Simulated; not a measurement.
# ZrSe2: lattice vibrations and screening

The task, for ZrSe2: find the equilibrium cell, relax to small forces and stress and compute the phonons at Γ and, if it has a gap, its response to an electric field.

The COD entry's cell or inner coordinates are ideal or old and differ from later refinements, so a difference from it is no clean test against experiment.

Computed with an electronic-structure code (DFT PBE+D3(BJ), scalar-relativistic, plane waves, PAW, unless a step's input says otherwise).

### 1 The structure to begin with

Symmetry: P-3m1, No. 164, trigonal system. The conventional cell has a = 3.798 Å, b = 3.798 Å, c = 6.192 Å, α = 90.00°, β = 90.00°, γ = 120.00°. Zr (site symmetry -3m) has 6 Se at 2.68 Å as nearest neighbours. Se (site symmetry 3m) is surrounded by 3 Zr at 2.68 Å.

As a file:

```
Zr Se
1.0
     3.79800    0.00000    0.00000
    -1.89900    3.28916    0.00000
     0.00000    0.00000    6.19200
Zr Se
1 2
Direct
  0.00000 0.00000 0.00000
  0.33333 0.66667 0.25000
  0.66667 0.33333 0.75000
```

The structure comes from the Crystallography Open Database.

(A quick probe on a coarse mesh, which set the mesh and smearing, is not shown.)

### 3 Relaxing cell and atoms

File input.yaml:

```yaml
crystal:
  lattice:
    - [3.798, 0.0, 0.0]
    - [-1.899, 3.2891644836, 0.0]
    - [0.0, 0.0, 6.192]
  atoms:
    - { symbol: Zr, position: [0.0, 0.0, 0.0] }
    - { symbol: Se, position: [0.3333333333, 0.6666666667, 0.25] }
    - { symbol: Se, position: [0.6666666667, 0.3333333333, 0.75] }
basis:
  ecutwfc: 420
kpoints:
  mp_grid: { grid: [6, 6, 4] }
hamiltonian:
  xc: pbe
  dispersion: d3bj
scf:
  occupations: { method: gaussian, width: 0.02 }
output:
  forces: true
  stress: true
  eigenvalues: true
  write_density: true
  write_potential: true
  elf: true
  volumetric_format: npy
relax:
  adjacent_minimum: "off"
  f_tol: 0.005
  max_steps: 80
  cell: { stress_tol: 0.05 }
```

On the command line:

```console
$ dft run input.yaml --threads 1 --pin off --max-ram 2560MiB --backend cpu --events-out ev --progress --plain --runs-dir out
```

Further runs follow: relaxation repeated from the new cell; relaxing to 0.001 eV/Å, with the smearing for a metal; phonons at the zone centre.

**Question.** What will these runs give? Wanted: relaxed cell; volume; optical modes at Γ.

The runs gave:

| quantity | value |
| --- | --- |
| relaxed cell | a = 3.734 Å, b = 3.734 Å, c = 6.024 Å, α = 90.00°, β = 90.00°, γ = 120.00° |
| space group (0.01 Å) | P-3m1 (No. 164) |
| volume | 24.24 Å³/atom |
| optical modes at Γ | 112 to 250 cm⁻¹ |

**Reading.** The relaxed volume is 6.0 % smaller than at the start. That is more than thermal expansion of the reported cell explains. No zone-centre mode is imaginary. That tests stability at Γ alone. Measured lines, each beside the nearest calculated frequency (matched by position alone): 194 measured, 194 calculated; 147 measured, 142 calculated cm⁻¹; the first is 194 cm⁻¹ (“Near room-temperature intrinsic exchange bias in an Fe intercalated ZrSe2 spin glass”, 2023, arxiv:2307.05595). For a metal these values are sensitive to the k mesh. The compound has a measured gap of 1.2 eV (indirect; quoted in “Stress-Tuned Optical Transitions in Layered 1T-MX2 (M= Hf, Zr, Sn; X= S, Se) Crystals”, 2022, arxiv:2210.12074); a metallic result here is the functional's error, not the solid's nature.

These are semilocal Kohn-Sham gaps, which aren't the measured quantity. Such gaps usually fall short of the measured ones.

**Sources of the measured values.**

From “Near room-temperature intrinsic exchange bias in an Fe intercalated ZrSe2 spin glass”, 2023, arxiv:2307.05595, for a bulk crystal of ZrSe2: Raman line 194 cm⁻¹.

From “Stress-Tuned Optical Transitions in Layered 1T-MX2 (M= Hf, Zr, Sn; X= S, Se) Crystals”, 2022, arxiv:2210.12074, for a bulk crystal of ZrSe2: band gap 1.2 eV (indirect).

Wall time of the runs: PBE+D3(BJ) single point (3 atoms), 2.2 s on one thread of Intel Xeon 6975P-C (Granite Rapids); PBE+D3(BJ) cell relaxation (3 runs, 3 atoms), 6.3 to 12 s each on one thread of Intel Xeon 6975P-C (Granite Rapids); PBE+D3(BJ) phonon run, 42 s on one thread of Intel Xeon at 2.7 GHz. Each time covers all that its run computed. The hosts were shared, and the program was a development build.
